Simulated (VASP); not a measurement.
TaRu:

```
Ta Ru
1.0
     3.05300    0.00000    0.00000
     0.00000    3.05300    0.00000
     0.00000    0.00000    3.38900
Ta Ru
1 1
Direct
  0.50000 0.50000 0.50000
  0.00000 0.00000 0.00000
```

| Property | Result |
| --- | --- |
| Program | VASP 6.6.1 |
| Task | single point |
| Functional | PBEsol |
| Potentials or basis | VASP PAW PBE potentials, release 64 (Ta_pv, Ru_pv) |
| Cutoff | 520 eV |
| k mesh | 9 × 9 × 8 |
| Occupations | fermi-dirac, width 0.05 eV |
| Spin | no spin polarisation |

On this cell: pressure -4.9 GPa; largest force under 0.003 eV/Å; band gap on the k mesh none (metal or under the smearing width).

The same run follows on a disturbed copy (atoms moved at random, drawn with an rms of 0.05 Å):

```
Ta Ru
1.0
     3.05300    0.00000    0.00000
     0.00000    3.05300    0.00000
     0.00000    0.00000    3.38900
Ta Ru
1 1
Cartesian
  1.5321 1.5535 1.6426
  0.0031 -0.0203 -0.0122
```

Question: What changes?

Answer: The energy (extrapolated to zero smearing) moves by +4.6 meV/atom; pressure -4.6 GPa; largest force 0.305 eV/Å; band gap on the k mesh none (metal or under the smearing width).

Forces on the atoms (eV/Å):
```
Ta  -0.012 -0.236  0.193
Ru   0.012  0.236 -0.193
```

Stress tensor (GPa, compression positive):
```
-4.86  0.01  0.00
 0.01 -5.02 -0.03
 0.00 -0.03 -4.07
```

Caveats: the PAW data sets were made with another functional, which shifts forces and pressure a little.

Time and hardware: of two timed runs behind this (PBEsol single point; inputs of 2 atoms), the shorter took 28 s of wall time and the longer 2.1 min, on one MPI rank of Intel Xeon Platinum 8259CL (Skylake/Cascade Lake). Launch command: `mpirun -np 1 vasp_std > vasp.out`. The hosts were shared, so the times are rough.
